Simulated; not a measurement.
# Be on a Zn site in ZnSe, calculated

Level of theory: PBEsol, no spin polarisation, scalar-relativistic; plane waves to 420 eV (PAW set soft_2), k-mesh 2×2×2 shifted by half a step.

The relaxed host crystal (Kohn–Sham gap 1.24 eV):

```xyz
2
Lattice="0.0000 2.8166 2.8166 2.8166 0.0000 2.8166 2.8166 2.8166 0.0000" Properties=species:S:1:pos:R:3 pbc="T T T"
Zn    0.0000    0.0000    0.0000
Se    4.2249    4.2249    4.2249
```

Supercell of 32 atoms, rows of the matrix [[-1,3,-1],[3,-1,-1],[-1,-1,-1]] times the cell vectors; Be on a Zn site at (0.000, 0.000, 0.000) in fractions of the cell above. Atoms are relaxed at the host's cell.

Question: How does the lattice relax around the defect, and where do the electrons go?

Answer: Distances from the Be atom (Å), by shell of the perfect crystal:

```
shell  perfect crystal  relaxed, charge 0
 4 Se             2.44               2.27
```

| charge | gap of the cell on the mesh (eV) | carriers |
| --- | --- | --- |
| 0 | 3.12 | none in the bands |

On this mesh the host's own supercell has a gap of 3.15 eV.

Formation energy of the neutral defect: -0.09 eV, taking atoms from and to the elements' standard states (no corrections for gases), so it belongs to those chemical potentials alone.

A negative value doesn't mean that the atoms enter by themselves: with the elements as reservoirs, compounds of them would form first.

Caveats: semilocal functionals make gaps too small, which shifts levels too; small supercell, so energies and levels can be off by tenths of an eV; the atoms kept the symmetry of the start, so a distorted state could lie lower.

Beryllium draws its four selenium neighbours inward, from 2.44 to 2.27 Å, because its ion is much smaller than that of zinc and it forms shorter bonds to selenium. The surrounding lattice resists this contraction, so the Be–Se bonds probably remain somewhat stretched compared with those in BeSe, at a cost in strain.

Be and Zn both contribute two valence electrons to the bonding, so the neutral substitution leaves neither an electron nor a hole over. The absence of carriers is what an isovalent impurity should give.

The slight drop in the sampled gap, from 3.15 to 3.12 eV, shouldn't be read as band-gap narrowing: alloying with Be is known to widen the gap of ZnSe. The shifted mesh misses the zone centre, where the host has its direct gap, and so doesn't follow the change at the actual band edges. With only the neutral state computed, the results don't establish whether Be introduces a charge-transition level.

Time and hardware: 4 of the runs behind this (inputs of 2 to 32 atoms) needed 1.4 to 39 s of wall time each, on 8 threads of Arm Neoverse V1. Among them: PBEsol cell relaxation (2 atoms), 2.8 s; PBEsol single point (32 atoms), 15 s; PBEsol relaxation (32 atoms), 39 s. Launch command: `dft run input.yaml --threads 8 --pin off --max-ram 16384MiB --backend cpu --events-out ev --progress --plain --runs-dir out`. The times give a sense of scale, and aren't a controlled comparison. The machines were shared with other jobs. The program was a development build.
